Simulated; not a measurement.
NaNiO2:

```xyz
4
Lattice="2.6650 -1.4300 0.0000 2.6650 1.4300 0.0000 -1.9577 0.0000 5.2360" Properties=species:S:1:pos:R:3 pbc="T T T"
Ni    0.0000    0.0000    0.0000
Na    1.6862    0.0000    2.6180
O     3.4469    0.0000    1.0734
O    -0.0746    0.0000    4.1626
```

```yaml
Program: an electronic-structure code
Task: relaxation of cell and atoms
Functional: PBE
Dispersion: D3(BJ)
Potentials_or_basis: built-in PAW
Cutoff: "420 eV (not typed: the program's choice for these potentials)"
k_mesh: 11 × 11 × 5
Occupations: fermi-dirac, width 0.05 eV
Spin: collinear spin, ferromagnetic start
Starting_moments: "[1.0, 0.0, 0.0, 0.0] μB"
```

At the start: volume 9.98 Å³/atom.

Question: Where does the relaxation end?

Answer: It ends after 9 steps and the volume is 9.89 Å³/atom (-0.8 %); space group C2/m (No. 12, to 0.05 Å); moment 1.00 μB per cell.

Step by step:
| step | energy change (eV) | largest force (eV/Å) | volume (Å³) |
| --- | --- | --- | --- |
| 1 | 0.0000 | 0.9318 | 39.91 |
| 2 | -0.0429 | 0.4656 | 39.74 |
| 3 | -0.0581 | 0.0572 | 39.41 |
| 4 | -0.0589 | 0.0476 | 39.50 |
| 5 | -0.0596 | 0.0083 | 39.60 |
| 6 | -0.0596 | 0.0000 | 39.59 |
| 7 | -0.0585 | 0.0005 | 39.59 |
| 8 | -0.0586 | 0.0008 | 39.58 |
| 9 | -0.0585 | 0.0008 | 39.58 |

Final structure:
```cif
data_structure
_symmetry_space_group_name_H-M 'P 1'
_symmetry_Int_Tables_number 1
_cell_length_a 3.0455
_cell_length_b 3.0455
_cell_length_c 5.5325
_cell_angle_alpha 108.415
_cell_angle_beta 108.415
_cell_angle_gamma 55.670
_cell_volume 39.58
loop_
_atom_site_label
_atom_site_type_symbol
_atom_site_fract_x
_atom_site_fract_y
_atom_site_fract_z
_atom_site_occupancy
Ni1 Ni 0.00000 0.00000 0.00000 1
Na1 Na 0.50000 0.50000 0.50000 1
O1 O 0.71335 0.71335 0.19666 1
O2 O 0.28665 0.28665 0.80334 1
```

Caveat: the plane-wave basis is chosen anew once the cell has moved, so the energies of steps on either side of that aren't comparable; the pressure holds a Pulay correction of +0.7 GPa for the finite cutoff; a cell with one magnetic atom can't hold antiferromagnetic order, which such compounds often take; pairwise dispersion overbinds metals, which lowers pressure and volume.

Run time: the PBE+D3(BJ) cell relaxation behind this (4 atoms in its input) needed 57 s of wall time on 2 threads of Intel Xeon Platinum 8488C (Sapphire Rapids), with a peak memory of 0.68 GiB. The command was `dft run input.yaml --threads 2 --pin off --max-ram 5632MiB --backend cpu --events-out ev --progress --plain --runs-dir out`. The host was shared, so the time is rough. The program was a development build.
